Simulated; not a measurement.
Space group Pm-3m (No. 221). a = 4.031 Å, b = 4.031 Å, c = 4.031 Å, α = 90.00°, β = 90.00°, γ = 90.00°
| atom | site | symmetry | x | y | z |
| --- | --- | --- | --- | --- | --- |
| Sc | 1a | m-3m | 0.0000 | 0.0000 | 0.0000 |
| F | 3d | 4/mm.m | 0.0000 | 0.0000 | 0.5000 |

Equation of state of this ScF₃ structure (not necessarily the ground state), with shape and atoms relaxed at each volume where symmetry leaves them free. All numbers below come from DFT r2SCAN, scalar-relativistic, plane waves, PAW.

Plane waves to 500 eV, a k mesh through Γ of 6×6×6 on the computed 4-atom cell and Gaussian smearing (0.02 eV); no spin polarisation.

```json
{"V (Å³/atom)": "15.389", "E − E(largest V) (meV/atom)": "3.58", "P (GPa)": "6.94", "gap on mesh (eV)": "7.32"}
{"V (Å³/atom)": "15.881", "E − E(largest V) (meV/atom)": "-11.76", "P (GPa)": "3.17", "gap on mesh (eV)": "7.15"}
{"V (Å³/atom)": "16.372", "E − E(largest V) (meV/atom)": "-16.44", "P (GPa)": "-0.03", "gap on mesh (eV)": "6.98"}
{"V (Å³/atom)": "16.863", "E − E(largest V) (meV/atom)": "-12.08", "P (GPa)": "-2.75", "gap on mesh (eV)": "6.81"}
{"V (Å³/atom)": "17.354", "E − E(largest V) (meV/atom)": "0.00", "P (GPa)": "-5.07", "gap on mesh (eV)": "6.65"}
```

Q: Fit a third-order Birch–Murnaghan equation to E(V).

A: V0 = 16.37 Å³/atom, B0 = 98 GPa, B0' = 4.4.

Wall times with 4 atoms in the input, where recorded: r2SCAN fixed-volume relaxation (4 runs), 22 to 27 s each; r2SCAN cell relaxation, 45 s. They ran on one thread of Arm Neoverse V1. Launch command: `dft run input.yaml --threads 1 --pin off --max-ram 2560MiB --backend cpu --events-out ev --progress --plain --runs-dir out`. Each time covers all that its run computed. The hosts were shared, and the program was a development build.
